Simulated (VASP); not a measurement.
Runs of VASP 6.6.1 on KMnF3. The structure is cubic, space group Pm-3m (No. 221). The conventional cell has a = 4.187 Å, b = 4.187 Å, c = 4.187 Å, α = 90.00°, β = 90.00°, γ = 90.00°. K (site symmetry m-3m) is surrounded by 12 F at 2.96 Å. Mn (site symmetry m-3m) has 6 F at 2.09 Å as nearest neighbours. F (site symmetry 4/mmm) has 2 Mn at 2.09 Å as nearest neighbours. 

| level | spin | U | fixed moment (μB) | gap on the mesh (eV) | pressure (GPa) | moment (μB) |
| --- | --- | --- | --- | --- | --- | --- |
| PBE | collinear, ferromagnetic start | - | - | 1.46 | 3.2 | 5.00 |
| PBEsol+U | collinear, ferromagnetic start | Mn d U = 2 eV | - | 1.98 | 0.1 | 5.00 |
| PBEsol+U | collinear, ferromagnetic start | Mn d U = 3 eV | - | 2.31 | 0.3 | 5.00 |
| PBEsol+U | collinear, ferromagnetic start | Mn d U = 2 eV | 1 | - | (a) | 1.00 |
| PBEsol+U | collinear, random start | Mn d U = 2 eV | - | 1.98 | 0.1 | 5.00 |
| PBEsol+U | collinear, ferromagnetic start | Mn d U = 3 eV | 2 | - | -2.5 | 2.00 |
| PBEsol+U | collinear, random start | Mn d U = 3 eV | - | 2.31 | 0.3 | 5.00 |

Alike in all rows: task single point; potentials or basis VASP PAW PBE potentials, release 64 (K_sv, Mn_pv, F); cell as given; k mesh 5 × 5 × 5; cutoff (eV) 520; smearing gaussian 0.05 eV.

Question: Fill in the values left out.

Answer: (a) -0.5.

Caveats: a cell with one magnetic atom can't hold antiferromagnetic order, which such compounds often take; the PAW data sets were made with another functional, which shifts forces and pressure a little (some runs); an odd mesh through Γ misses points on the zone boundary, where band edges often lie (some runs); the moment is held away from its start (some runs); the total moment is fixed, so each spin has its own Fermi level (some runs).

Wall times with 5 atoms in the input: PBE single point, 24 s; PBEsol+U single point (6 runs), 22 to 44 s each. They ran on one MPI rank of AMD EPYC 9R45 (Zen 5). Launch command: `mpirun -np 1 vasp_std > vasp.out`. This isn't a like-for-like benchmark. The hosts were shared, so the times are rough.
